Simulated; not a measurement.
# Two states of NiF2

```yaml
crystal:
  lattice:
    - [4.68082, 0.00000, 0.00000]
    - [0.00000, 4.68082, 0.00000]
    - [0.00000, 0.00000, 3.10424]
  atoms:
    - { symbol: F, position: [0.30369, 0.30369, 0.00000] }
    - { symbol: F, position: [0.19631, 0.80369, 0.50000] }
    - { symbol: F, position: [0.69631, 0.69631, 0.00000] }
    - { symbol: F, position: [0.80369, 0.19631, 0.50000] }
    - { symbol: Ni, position: [0.00000, 0.00000, 0.00000] }
    - { symbol: Ni, position: [0.50000, 0.50000, 0.50000] }
```

Single point with PBE. Cutoff 420 eV, PAW datasets, 5×5×8 Γ-centred k mesh, gaussian filling (width 0.1566 eV).

State A: Ni5 up, Ni6 up (collinear spin). State B: Ni5 down, Ni6 up (collinear spin).

Question: Which state is lower, and how do they differ?

Answer: State B is lower by 20.2 meV an atom at zero smearing.

```json
{"state": "A", "free energy (meV/atom)": "20.2", "largest moment in a small sphere (μB)": "1.68", "net moment (μB/cell)": "4.00", "gap on mesh (eV)": "0.79", "pressure (GPa)": "2.2", "largest force (eV/Å)": "0.02"}
{"state": "B", "free energy (meV/atom)": "0.0", "largest moment in a small sphere (μB)": "1.60", "net moment (μB/cell)": "0.00", "gap on mesh (eV)": "1.40", "pressure (GPa)": "1.5", "largest force (eV/Å)": "0.02"}
```

Origin: a database entry at a rescaled volume. Caveats: wide smearing; gaps of Fe, Co and Ni magnets come out low on these datasets; an odd or shifted mesh can miss the band edges, so this level's true gap may be smaller.

Of two timed runs behind this (inputs of 6 atoms), the shorter took 50 s of wall time and the longer 1.9 min, on one thread (processor not recorded). The program was a development build.
